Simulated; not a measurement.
Structure search for Cu3Pt

Theory: DFT PBE, scalar-relativistic, plane waves, PAW. All cells share a 420 eV cutoff and Γ-centred k meshes spaced at most about 0.3 Å⁻¹ (about 0.25 or finer for metals, 2π included). No spin polarisation.

The zero of energy is the elements' standard structures at the same level; no fitted shifts are applied.

These are static total energies at zero pressure. The comparison covers the computed candidates alone. These runs have no spin–orbit coupling, which can matter for Pt.

Invented guesses and database cells were relaxed alike, and ends that match in structure were merged. ΔE counts from the first row. Coordination counts all near atoms (those within 1.25 times the shortest distance at each site; a plus sign parts nearer from farther groups). The ends were matched against large subsets of the Crystallography Open Database and the Materials Project, so a missing match doesn't prove that a structure is unreported.

| # | reached from | type and space group | atoms | Å³/atom | coordination | ΔE (meV/atom) | gap on mesh (eV) | in databases | checks |
| --- | --- | --- | --- | --- | --- | --- | --- | --- | --- |
| 1 | a cell as deposited in COD | Cu3Au (L1_2), Pm-3m (No. 221) | 4 | 12.9 | Cu 12, Pt 12 | 0 | 0.00 | COD | no imaginary mode on a 2×2×2 q mesh |
| 2 | Ni3Sn (D0_19) type (P6_3/mmc) | Ni3Sn (D0_19), P6_3/mmc (No. 194) | 8 | 13.0 | Cu 12, Pt 12 | 22 | 0.00 | no match | - |
| 3 | BiF3 (D0_3) type (Fm-3m) | BiF3 (D0_3), Fm-3m (No. 225) | 4 | 13.0 | Cu 8+6, Pt 8+6 | 56 | 0.00 | no match | - |
| 4 | A15 type (Pm-3n) | A15, Pm-3n (No. 223) | 8 | 13.3 | Cu 2+12, Pt 12 | 110 | 0.00 | no match | - |

The lowest: Space group Pm-3m (No. 221), cubic, a = 3.727 Å. Cu has 4 Pt at 2.64 Å and 8 Cu at 2.64 Å; Pt is surrounded by 12 Cu at 2.64 Å. Its energy over the elements is −0.14 eV/atom. It is a structure that the Crystallography Open Database (COD) lists.

Space group Pm-3m (No. 221). a = 3.727 Å, b = 3.727 Å, c = 3.727 Å, α = 90.00°, β = 90.00°, γ = 90.00°
```tsv
atom	site	symmetry	x	y	z
Cu	3c	4/mm.m	0.0000	0.5000	0.5000
Pt	1a	m-3m	0.0000	0.0000	0.0000
```

The second: Space group P6_3/mmc (No. 194), hexagonal, a = 5.279 Å, c = 4.295 Å. Cu is surrounded by 8 Cu at 2.60–2.68 Å and 4 Pt at 2.64–2.65 Å; around Pt lie 12 Cu at 2.64–2.65 Å. Counting all near atoms, the first and the second both have Cu 12, Pt 12. Shaken at random and relaxed again, row 1 came back. Cells without such a test can be saddle points.

```cif
data_structure
_symmetry_space_group_name_H-M 'P6_3/mmc'
_symmetry_Int_Tables_number 194
_cell_length_a 5.2791
_cell_length_b 5.2791
_cell_length_c 4.2950
_cell_angle_alpha 90.000
_cell_angle_beta 90.000
_cell_angle_gamma 120.000
_cell_volume 103.66
loop_
_atom_site_label
_atom_site_type_symbol
_atom_site_symmetry_multiplicity
_atom_site_Wyckoff_symbol
_atom_site_fract_x
_atom_site_fract_y
_atom_site_fract_z
_atom_site_occupancy
Cu1 Cu 6 h 0.83583 0.67166 0.25000 1
Pt1 Pt 2 c 0.33333 0.66667 0.25000 1
```

Some candidate types were left out of the draw beforehand, so a known form may be missing.
